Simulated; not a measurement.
Crystal: FeGe.

```
Ge Fe
1.0
     4.99760    0.00000    0.00000
    -2.49880    4.32805    0.00000
     0.00000    0.00000    4.11576
Ge Fe
3 3
Direct
  0.66667 0.33333 0.50000
  0.33333 0.66667 0.50000
  0.00000 0.00000 0.00000
  0.00000 0.50000 0.00000
  0.50000 0.50000 0.00000
  0.50000 0.00000 0.00000
```

The cell is a database's computed one.

Program: an electronic-structure code. Alike in all runs: potentials or basis all-electron LAPW, scalar-relativistic; spin collinear, ferromagnetic start; cell as given; k mesh 6 × 6 × 7; smearing fermi-dirac 0.05 eV.

Question: Order these runs on this cell by their pressure, lowest first.
A. level LDA; cutoff (eV) 280; basis error allowed 0.002 eV/atom
B. level r2SCAN; cutoff (eV) 280; basis error allowed 0.002 eV/atom
C. level PBEsol; cutoff (eV) 303; basis error allowed 0.001 eV/atom

Answer: A (-14.7 GPa), C (-10.2 GPa), B (-0.8 GPa).

Not every run made on this cell is shown here.

Run times: 3 timed runs behind this (inputs of 6 atoms) took 57 s to 2.7 min of wall time each, on 4 threads of Arm Neoverse V1 or Intel Xeon at 2.5 GHz (Skylake/Cascade Lake). The hosts were shared, and the program was a development build.
